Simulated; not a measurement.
All cells below were computed with PBE (plane-wave PAW, no spin polarisation, atoms fixed as given).

Task: Rank them by band gap on the k mesh, smallest first (a metal counts as zero).
A.
CsHgF3 (420 eV, 6×6×6 mesh on the cell that ran, as a rule the primitive one, fermi-dirac 0.1 eV)
Space group Pm-3m (No. 221). a = 4.619 Å, b = 4.619 Å, c = 4.619 Å, α = 90.00°, β = 90.00°, γ = 90.00°
```tsv
atom	site	symmetry	x	y	z
Cs	1a	m-3m	0.0000	0.0000	0.0000
Hg	1b	m-3m	0.5000	0.5000	0.5000
F	3c	4/mm.m	0.0000	0.5000	0.5000
```
B.
BaBrF (420 eV, 6×6×4 mesh on the cell that ran, as a rule the primitive one, fermi-dirac 0.1 eV)
```cif
data_structure
_symmetry_space_group_name_H-M 'P4/nmm:1'
_symmetry_Int_Tables_number 129
_cell_length_a 4.5269
_cell_length_b 4.5269
_cell_length_c 7.4722
_cell_angle_alpha 90.000
_cell_angle_beta 90.000
_cell_angle_gamma 90.000
_cell_volume 153.12
loop_
_atom_site_label
_atom_site_type_symbol
_atom_site_symmetry_multiplicity
_atom_site_Wyckoff_symbol
_atom_site_fract_x
_atom_site_fract_y
_atom_site_fract_z
_atom_site_occupancy
Ba1 Ba 2 c 0.50000 0.00000 0.19110 1
Br1 Br 2 c 0.50000 0.00000 0.64970 1
F1 F 2 a 0.00000 0.00000 0.00000 1
```
C.
Ca3GeN (420 eV, 6×6×6 mesh on the cell that ran, as a rule the primitive one, fermi-dirac 0.0115 eV)
```
N Ge Ca
1.0
     4.71930    0.00000    0.00000
     0.00000    4.71930    0.00000
     0.00000    0.00000    4.71930
N Ge Ca
1 1 3
Direct
  0.50000 0.50000 0.50000
  0.00000 0.00000 0.00000
  0.00000 0.50000 0.50000
  0.50000 0.00000 0.50000
  0.50000 0.50000 0.00000
```

Result: C (metal), A (0.67 eV), B (4.88 eV).

Origins: CsHgF3, a database entry at a rescaled volume; Ca3GeN, a known structure type with other elements, at an estimated volume; BaBrF, a database entry at a rescaled volume. Caveats for one or more cells: no spin-orbit coupling, which can shift this gap by tenths of an eV; many states at the Fermi level without spin polarisation, so a magnetic state may lie lower.

Cost: 3 timed runs behind this (inputs of 5 to 6 atoms) took 19 to 49 s of wall time each, on one thread of various AMD EPYC, Arm Neoverse and Intel Xeon processors. Launch command: `dft run input.yaml --threads 1 --pin off --max-ram 2560MiB --backend cpu --events-out ev --progress --plain --runs-dir out`. The hosts were shared, so the times are rough. The program was a development build.
